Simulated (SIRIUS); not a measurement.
Runs of SIRIUS 7.12.0 on Zr. The structure is cubic, space group Im-3m (No. 229). Conventional cell: a = 3.620 Å, b = 3.620 Å, c = 3.620 Å, α = 90.00°, β = 90.00°, γ = 90.00°. Around Zr (site symmetry m-3m) lie 8 Zr at 3.14 Å. This isn't the form of Zr at room conditions, which is hcp.

```tsv
level	V0 of scaled cells (Å³/atom)	B0 (GPa)
BLYP	(a)	(b)
revPBE	23.19	82
RPBE	(c)	81
PW91	22.63	87
```

Alike in all rows: task equation of state; potentials or basis all-electron FP-LAPW, apw+lo standard; no spin polarisation; cell as given; k mesh 10 × 10 × 10; cutoff (eV) 163; smearing fermi-dirac 0.05 eV.

Fill in the values left out.

(a) 23.54; (b) 84; (c) 23.37.

Runs at the PBE level aren't shown here.

Timing: 4 timed runs behind this needed 2.7 to 2.8 min of wall time each, on one thread of Arm Neoverse V1. The hosts were shared with other jobs, which can slow a run.
